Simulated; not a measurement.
**ZrS: energy along a strain**

ZrS, Fm-3m, a = 5.166 Å. The structure is a COD entry; whether it is the stable form wasn't checked. The program: PBEsol, PAW, 420 eV, Γ-centred 20×20×20 mesh on 2 atoms, Gaussian smearing 0.15 eV; no spin polarisation. Cell vectors (Å): 0.000 2.583 2.583; 2.583 0.000 2.583; 2.583 2.583 0.000. The cell is strained by x per cent times the pattern (0 0 0 1 0 0) in the order xx yy zz yz xz xy (engineering shears), with fractional coordinates held. y is the free energy over the start, V0 = 17.235 Å³/atom. Symmetry makes y even in x.

```
x (%) y (meV/atom)
-2.00             ?
-1.00          0.16
 0.00          0.00
 0.25          0.01
 0.50          0.04
 0.75          0.09
 1.25          0.25
 1.50          0.36
 1.75          0.50
```

Task: Fit y = c2 x² + c4 x⁴ to the other rows, get the stiffness along the pattern, and predict the missing energy.

Result: Least squares on the rows shown. y = 0.1568 x² + 0.001973 x⁴. The clamped-ion stiffness p·C·p = 2 × 1.568 eV × 160.2 / 17.235 Å³ = 29 GPa, which is C44 in these axes. At x = -2.00 the fit asked for gives 0.66 meV/atom. The run gave 0.65 meV/atom, so the fit is 0.01 meV/atom too high, a small miss on the scale of the series.

Run times: 9 of the runs behind this (PBEsol single point; inputs of 2 atoms) needed 5.3 to 19 s of wall time each (median 19 s), on one thread of Intel Xeon 6975P-C (Granite Rapids). Launch command: `dft run input.yaml --threads 1 --pin off --max-ram 2560MiB --backend cpu --events-out ev --progress --plain --runs-dir out`. The hosts were shared, so the times are rough. The program was a development build.
